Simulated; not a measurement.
Slab: TaAu, a slab with vacuum.

```
Ta Au
1.0
     2.91364    0.00000    0.00000
     0.00000    2.91364    0.00000
     0.00000    0.00000   25.24664
Ta Au
3 3
Direct
  0.50000 0.50000 0.29707
  0.50000 0.50000 0.45941
  0.50000 0.50000 0.62176
  0.00000 0.00000 0.37824
  0.00000 0.00000 0.54059
  0.00000 0.00000 0.70293
```

The cell isn't the ideal one: the (0 0 1) slab of TaAu, cut from the database cell, not relaxed.

Below is the output of the program for this cell. Logs are shortened: lines on timing, memory, paths and dates and some standing lists are left out, and cuts for length are marked.

```text
Warning: RAYON_NUM_THREADS=4 ignored (pool sized by the plan → 4); use --threads N
Engine: dft, x86_64-unknown-linux-gnu
Pseudopotentials: kind: paw
Pseudopotential: Ta, paw, valence charge 13, recommended cutoff 420 eV (normal), Ta.paw
Pseudopotential: Au, paw, valence charge 19, recommended cutoff 420 eV (normal), Au.paw
Functional definition: SPW92
  exchange = slater_x
  correlation = pw_c
Crystal: 6 atoms, lattice volume = 214.327 Å³
Basis set: ecut = 420 eV, 4153 PW (Γ)
Bands: 58, of which v1, the nominal top of the filled ones, is band 48 counted from 1 (47 counted from 0)
Symmetry: 8 space group operations
Space group: P4mm (ITA 99), of the structure as read, at distance tolerance 6.0e-5 Å
k-points: 15 of 81
[... 96 lines left out ...]
  E_smearing   = -0.044818  (= −TS)
  E_closure    = -0.000000  (closes the sum)
  Σ components = -67640.480434   (vs F -67640.480434, Δ=0.00e0)
--- Forces (eV/Å), atoms counted from 1 ---
  atom   1  Ta     0.00000000     0.00000000     0.54434808
  atom   2  Au    -0.00000000     0.00000000    -0.04585862
  atom   3  Ta    -0.00000000    -0.00000000    -0.51074770
  atom   4  Au    -0.00000000     0.00000000    -0.00159924
  atom   5  Ta     0.00000000     0.00000000     0.01256544
  atom   6  Au     0.00000000     0.00000000     0.00121077
  max |Σ_I F_I| component: 8.13e-5 eV/Å
--- Band table (eV; the first three rows and the last of 15) ---
  k-point 0: bands = ["-99.4055", "-99.2921", "-98.8621", "-60.9215", "-60.9038", "-60.8767", "-50.7494", "-50.6259", "-50.6259", "-50.6240", "-50.5098", "-50.5098", "-50.1823", "-50.1134", "-50.1134", "-27.6215", "-27.5847", "-27.5631", "-26.9886", "-26.9886", "-26.9681", "-26.9681", "-26.9489", "-26.9489", "-2.4160", "-1.5192", "-0.4814", "0.2655", "0.3565", "0.6186", "0.7109", "0.9288", "1.1711", "2.5362", "2.5362", "2.7989", "2.7989", "3.2344", "3.2611", "3.2611", "3.5447", "3.7164", "4.0789", "4.8222", "5.0336", "5.3247", "5.5626", "6.2705", "7.0248", "7.8671", "8.4963", "9.0003", "9.2477", "9.2477", "9.9484", "9.9484", "10.5944", "10.5944"]
  k-point 1: bands = ["-99.4051", "-99.2918", "-98.8617", "-60.9169", "-60.8991", "-60.8719", "-50.7484", "-50.6380", "-50.6249", "-50.6230", "-50.5218", "-50.5088", "-50.1814", "-50.1255", "-50.1124", "-27.6117", "-27.5764", "-27.5542", "-27.0727", "-27.0511", "-27.0298", "-26.9814", "-26.9611", "-26.9421", "-2.1162", "-1.2577", "-0.2675", "0.4042", "0.5539", "0.7369", "0.8777", "1.0936", "1.3016", "2.3728", "2.5677", "2.6135", "2.8032", "2.9720", "3.2316", "3.4061", "3.4099", "3.5507", "3.9237", "4.9168", "5.3744", "5.6018", "5.7487", "6.3560", "7.1436", "7.7911", "7.9250", "8.4873", "9.4324", "9.4417", "9.9974", "10.4088", "10.5332", "11.2210"]
  k-point 2: bands = ["-99.4041", "-99.2908", "-98.8607", "-60.9053", "-60.8873", "-60.8600", "-50.7459", "-50.6686", "-50.6225", "-50.6204", "-50.5523", "-50.5064", "-50.1790", "-50.1561", "-50.1100", "-27.5870", "-27.5555", "-27.5312", "-27.2813", "-27.2566", "-27.2303", "-26.9632", "-26.9433", "-26.9250", "-1.3088", "-0.6351", "0.0841", "0.6583", "0.8783", "1.1494", "1.2073", "1.5433", "1.8431", "2.0476", "2.5184", "2.6239", "2.6268", "2.8043", "2.9688", "3.1754", "3.2992", "3.5721", "3.8768", "5.0385", "5.8653", "6.0526", "6.2059", "6.6580", "7.0895", "7.4310", "7.7198", "8.5109", "9.7954", "9.8117", "9.9389", "10.3383", "10.4292", "10.7426"]
  k-point 14: bands = ["-99.3990", "-99.2857", "-98.8556", "-60.8463", "-60.8271", "-60.7988", "-50.7320", "-50.7168", "-50.7168", "-50.6067", "-50.6002", "-50.6001", "-50.2045", "-50.2044", "-50.1655", "-27.5720", "-27.5702", "-27.5437", "-27.5418", "-27.5129", "-27.5111", "-27.4731", "-27.4488", "-27.4171", "0.0149", "0.4703", "0.6969", "0.7200", "0.7498", "1.0594", "1.1766", "1.1885", "1.5775", "1.7535", "1.7611", "2.7406", "4.1713", "4.3942", "4.4171", "4.8117", "4.8754", "5.4421", "5.6818", "5.7583", "6.2431", "6.7115", "7.7857", "8.3731", "8.9056", "9.2595", "9.6615", "9.7381", "10.1460", "11.1893", "11.3946", "11.7315", "12.4068", "12.6090"]
--- Relaxed structure (5 steps of the walk, 5 accepted, 0 SCFs on fresh bases) ---
  F+E_penalty+E_count = -67640.48043414 eV   max|allowed force component| = 1.257e-2 eV/Å
  atoms:
    - { symbol: Ta, position: [0.49999999999999994, 0.49999999999999994, 0.29706921960000005] }
    - { symbol: Au, position: [0.0, 0.0, 0.37824153180000003] }
    - { symbol: Ta, position: [0.49999999999999994, 0.49999999999999994, 0.45941384390000006] }
    - { symbol: Au, position: [-4.4103690190759615e-18, 1.586409852447248e-33, 0.5379664089822892] }
    - { symbol: Ta, position: [0.49999999999999994, 0.49999999999999994, 0.6174021315088384] }
    - { symbol: Au, position: [-2.0299738880974433e-17, 1.586409852447248e-33, 0.6908727911039345] }
```

Question: Write the input and the command behind it.

Answer: Relaxation of the atoms with LDA, no spin polarisation. The files as run (others can give the same):

input.yaml
```yaml
crystal:
  lattice:
    - [2.91364294, 0.0, 0.0]
    - [0.0, 2.91364294, 0.0]
    - [0.0, 0.0, 25.2466412]
  atoms:
    - { symbol: Ta, position: [0.5, 0.5, 0.2970692196] }
    - { symbol: Au, position: [0.0, 0.0, 0.3782415318] }
    - { symbol: Ta, position: [0.5, 0.5, 0.4594138439] }
    - { symbol: Au, position: [0.0, 0.0, 0.5405861561] }
    - { symbol: Ta, position: [0.5, 0.5, 0.6217584682] }
    - { symbol: Au, position: [0.0, 0.0, 0.7029307804] }
hamiltonian:
  xc: lda
  pseudopotentials: { kind: paw }
kpoints:
  mp_grid: { grid: [9, 9, 1] }
scf:
  occupations: { method: fermi_dirac, width: 0.05 }
output:
  forces: true
  eigenvalues: true
  write_density: true
  write_potential: true
  elf: true
  volumetric_format: npy
relax:
  f_tol: 0.02
  max_steps: 40
  constraints: [{ sites: [0, 1, 2] }]
efield:
  axis: 3
  dipole_correction: true
  ramp_width: 0.04
```

Potentials or basis: built-in PAW.
Command:
```console
$ dft run input.yaml --threads 4 --pin off --max-ram 11264MiB --backend cpu --events-out ev --progress --plain --runs-dir out
```

Caveat: the PAW data sets come from PBE, with cores solved anew for the run's functional, which leaves a small shift of forces and pressure.

Time and hardware: the LDA relaxation behind this (6 atoms in its input) needed 19 s of wall time on 4 threads of Intel Xeon Platinum 8375C (Ice Lake), with a peak memory of 0.7 GiB. The host was shared with other jobs. The program was a development build.
